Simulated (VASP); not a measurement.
# Ti2O (P-3m1) in VASP: a series of runs, part 3 of 3

VASP 6.6.1.

### 6 Single point, PBE

INCAR reads:

```
SYSTEM = Ti2O
ADDGRID = .False.
ALGO = Normal
EDIFF = 1E-6
ENCUT = 1100
GGA = PE
ISIF = 2
ISMEAR = 0
LASPH = .True.
LCHARG = .False.
LREAL = .False.
LWAVE = .False.
NELM = 100
PREC = Accurate
SIGMA = 0.05
```

KPOINTS reads:

```
k-points
0
Gamma
  8 8 4
  0 0 0
```

POSCAR reads:

```
Ti2O
1.0
    2.9194000000      0.0000000000      0.0000000000
   -1.4597000000      2.5282745638      0.0000000000
    0.0000000000      0.0000000000      4.7130000000
Ti O
2 1
Direct
    0.3122740000      0.6520910000      0.7058380000
    0.6844540000      0.3305170000      0.2873400000
   -0.0178690000     -0.0046390000      0.0063140000
```

Potentials or basis: VASP PAW PBE potentials, release 64 (Ti_sv, O_h).

Launch:

```
$ cat potpaw_PBE.64/Ti_sv/POTCAR potpaw_PBE.64/O_h/POTCAR > POTCAR
$ mpirun -np 1 vasp_std > vasp.out
```

OUTCAR:

```text
SYSTEM = Ti2O
   EDIFF = 1E-6
   ENCUT = 1100
   GGA = PE
   ISIF = 2
   ISMEAR = 0
   LASPH = .True.
   LREAL = .False.
   NELM = 100
   PREC = Accurate

 Found    132 irreducible k-points:

 Following reciprocal coordinates:
            Coordinates               Weight
  0.000000  0.000000  0.000000      1.000000
  0.125000  0.000000  0.000000      2.000000
  0.000000  0.125000  0.000000      2.000000
 -0.125000  0.125000  0.000000      2.000000
  0.250000  0.000000  0.000000      2.000000
  0.000000  0.250000  0.000000      2.000000
   k-points           NKPTS =    132   k-points in BZ     NKDIM =    132   number of bands    NBANDS=     19
   number of dos      NEDOS =    301   number of ions     NIONS =      3
   total plane-waves  NPLWV =  55296
   dimension x,y,z NGX =    32 NGY =   32 NGZ =   54
   dimension x,y,z NGXF=    64 NGYF=   64 NGZF=  108
   ions per type =               2   1
   NGX,Y,Z   is equivalent  to a cutoff of  18.22, 18.22, 19.05 a.u.
   NGXF,Y,Z  is equivalent  to a cutoff of  36.44, 36.44, 38.10 a.u.
 SYSTEM =  Ti2O
   PREC   = accura    normal or accurate (medium, high low for compatibility)
   ISTART =      0    job   : 0-new  1-cont  2-samecut
   ICHARG =      2    charge: 1-file 2-atom 10-const
   ISPIN  =      1    spin polarized calculation?
   LNONCOLLINEAR =      F non collinear calculations
   LSORBIT =      F    spin-orbit coupling
   LASPH  =      T    aspherical Exc in radial PAW
   ENCUT  = 1100.0 eV  80.85 Ry    8.99 a.u.   7.89  7.89 12.75*2*pi/ulx,y,z
   NELM   =    100;   NELMIN=  2; NELMDL= -5     # of ELM steps
   EDIFF  = 0.1E-05   stopping-criterion for ELM
   LREAL  =      F    real-space projection
   EDIFFG = 0.1E-04   stopping-criterion for IOM
   NSW    =      0    number of steps for IOM
   IBRION =     -1    ionic relax: 0-MD 1-quasi-New 2-CG
   NFREE  =      0    steps in history (QN), initial steepest desc. (CG)
   ISIF   =      2    stress and relaxation
   ISYM   =      2    0-nonsym 1-usesym 2-fastsym
   POTIM  = 0.5000    time-step for ionic-motion
   TEBEG  =    0.0;   TEEND  =   0.0 temperature during run
   PSTRESS=    0.0 pullay stress
   NELECT =      30.0000    total number of electrons
   NUPDOWN=      -1.0000    fix difference up-down
   EMIN   =  10.00;   EMAX   =-10.00  energy-range for DOS
   EFERMI =   0.00;   METHOD = LEGACY
   ISMEAR =     0;   SIGMA  =   0.05  broadening in eV -4-tet -1-fermi 0-gaus
   EFERMI_NEDOS =   21; number of points for ismear=-14 and -15
   IALGO  =     38    algorithm
   IMIX   =      4    mixing-type and parameters
     AMIX     =   0.40;   BMIX     =  1.00
     AMIX_MAG =   1.60;   BMIX_MAG =  1.00
  volume/ion in A,a.u.               =      11.60        78.25
  Fermi-wavevector in a.u.,A,eV,Ry     =   1.558273  2.944709 33.037859  2.428214
  Thomas-Fermi vector in A             =   2.661801
   LORBIT       =      0    0 simple, 1 ext, 2 COOP (PROOUT), +10 PAW based schemes
   GGA     = PE    functional components
   LHFCALC =     F    Hartree Fock is set to
   AEXX    =    0.0000 exact exchange contribution
   IVDW    =     0    specifies the selected vdW correction
   LEPSILON=     F    determine dielectric tensor
   LRPA    =     F    only Hartree local field effects (RPA)
 non-spin polarized calculation
 Gauss-broadening in eV      SIGMA  =   0.05
  energy-cutoff  :     1100.00
  volume of cell :       34.79
 maximum number of plane-waves:      2902
   NGX = 15   NGY = 15   NGZ = 25

 number of electron      30.0000000 magnetization

 Free energy of the ion-electron system (eV)
  ---------------------------------------------------
  ext. energy  EPLUGINS =         0.00000000
  ---------------------------------------------------
  free energy    TOTEN  =       -25.68972790 eV

  energy without entropy =      -25.68889898  energy(sigma->0) =      -25.68931344

 E-fermi :  10.7238     XC(G=0): -12.5039

 val. band max:       10.6931365600   @ k =   0.3750   0.0000   0.5000
 cond. band min:      10.7258985204   @ k =   0.0000   0.3750   0.5000
 fundamental gap:      0.0327619603
 Fermi energy:        10.7237725037

 k-point     1 :       0.0000    0.0000    0.0000
  band No.  band energies     occupation
      1     -46.5497      2.00000
      2     -46.3122      2.00000
      3     -23.3052      2.00000
      4     -22.5088      2.00000
      5     -22.4631      2.00000
      6     -22.3520      2.00000
[... 11 lines left out ...]
     18      11.3625      0.00000
     19      11.4608      0.00000
[... 89 lines left out ...]
 k-point     6 :       0.0000    0.2500    0.0000
  band No.  band energies     occupation
      1     -46.4805      2.00000
      2     -46.3001      2.00000
      3     -23.1572      2.00000
      4     -22.8213      2.00000
      5     -22.5861      2.00000
      6     -22.5768      2.00000
[... 11 lines left out ...]
     18      12.2881      0.00000
     19      12.4794      0.00000

 [... further k-points ...]

------------------------ aborting loop because EDIFF is reached ----------------------------------------

  FORCE on cell =-STRESS in cart. coord.  units (eV):
  Direction    XX          YY          ZZ          XY          YZ          ZX
  --------------------------------------------------------------------------------------
  -------------------------------------------------------------------------------------
  Total        2.1739974      1.9664087      4.6396588      0.1613541      0.1100689      0.0414009
  in kB      100.1277177     90.5668118    213.6885950      7.4314788      5.0694415      1.9067993
  external PRESSURE =     134.7943749 kB  Pullay stress =       0.0000000 kB

 VOLUME and BASIS-vectors are now :
 -----------------------------------------------------------------------------
  energy-cutoff  :     1100.00
  volume of cell :       34.79
      direct lattice vectors                 reciprocal lattice vectors
     2.919400000  0.000000000  0.000000000     0.342536138  0.197763331  0.000000000
    -1.459700000  2.528274564  0.000000000     0.000000000  0.395526662  0.000000000
     0.000000000  0.000000000  4.713000000     0.000000000  0.000000000  0.212179079

 POSITION                                       TOTAL-FORCE (eV/Angst)
 -----------------------------------------------------------------------------------
     -0.04020      1.64867      3.32661         0.179100      0.155336      2.797737
      1.51574      0.83564      1.35423        -0.536459     -0.046977     -2.224123
      1.41430      2.51655      0.02976         0.357359     -0.108359     -0.573614
 -----------------------------------------------------------------------------------
    total drift:                                0.000012     -0.000308      0.000313

  FREE ENERGIE OF THE ION-ELECTRON SYSTEM (eV)
  ---------------------------------------------------
  free  energy   TOTEN  =       -25.6897279016 eV

  energy  without entropy=      -25.6888989816  energy(sigma->0) =      -25.68931344
```

OSZICAR:

```text
N       E                     dE             d eps       ncg     rms          rms(c)
DAV:   1     0.437668102823E+03    0.43767E+03   -0.24587E+04  5016   0.332E+03
DAV:   2     0.440772906254E+02   -0.39359E+03   -0.38577E+03  5034   0.699E+02
DAV:   3    -0.257411981158E+02   -0.69818E+02   -0.67770E+02  9277   0.200E+02
DAV:   4    -0.293938314606E+02   -0.36526E+01   -0.36260E+01  6545   0.546E+01
DAV:   5    -0.295967907158E+02   -0.20296E+00   -0.20262E+00  8154   0.987E+00    0.176E+01
DAV:   6    -0.259001857079E+02    0.36966E+01   -0.22917E+01  6596   0.488E+01    0.638E+00
DAV:   7    -0.256940133980E+02    0.20617E+00   -0.26376E+00  7851   0.152E+01    0.330E+00
DAV:   8    -0.257393438288E+02   -0.45330E-01   -0.76495E-01  7697   0.140E+01    0.239E+00
DAV:   9    -0.256841232768E+02    0.55221E-01   -0.46602E-01  7083   0.926E+00    0.109E+00
DAV:  10    -0.256885061099E+02   -0.43828E-02   -0.63210E-02  8049   0.380E+00    0.247E-01
DAV:  11    -0.256896263447E+02   -0.11202E-02   -0.76204E-03  6582   0.104E+00    0.983E-02
DAV:  12    -0.256897333531E+02   -0.10701E-03   -0.12324E-03  8123   0.457E-01    0.535E-02
DAV:  13    -0.256897318961E+02    0.14570E-05   -0.17538E-04  6895   0.149E-01    0.200E-02
DAV:  14    -0.256897301357E+02    0.17604E-05   -0.31782E-05  7831   0.776E-02    0.683E-03
DAV:  15    -0.256897279325E+02    0.22032E-05   -0.57828E-06  6205   0.356E-02    0.198E-03
DAV:  16    -0.256897279016E+02    0.30861E-07   -0.46735E-07  3555   0.838E-03
   1 F= -.25689728E+02 E0= -.25689313E+02  d E =-.828920E-03
```

It took 1.8 min on 1 thread of Intel Xeon Platinum 8559C (Emerald Rapids), shared host; peak memory 0.41 GiB.

These settings aren't checked as converged: the numbers below hold their error.

Results:

```yaml
Free_energy: -25.6897 eV
Pressure: 13.5 GPa
Largest_force: 2.808 eV/Å
Band_gap_on_the_k_mesh: none (metal or under the smearing width)
```

Caveat: semilocal functionals often make such compounds metallic where correlation or magnetic order opens a gap, which also shifts bond lengths.

### 7 The reference run

An earlier run on the cell as given: functional PBE; potentials or basis VASP PAW PBE potentials, release 64 (Ti_sv, O); cutoff 520 eV; k mesh 10 × 10 × 6; occupations fermi-dirac, width 0.05 eV; no spin polarisation.

- Pressure: 12.1 GPa
- Largest force: 1.061 eV/Å
- Band gap on the k mesh: none (metal or under the smearing width)
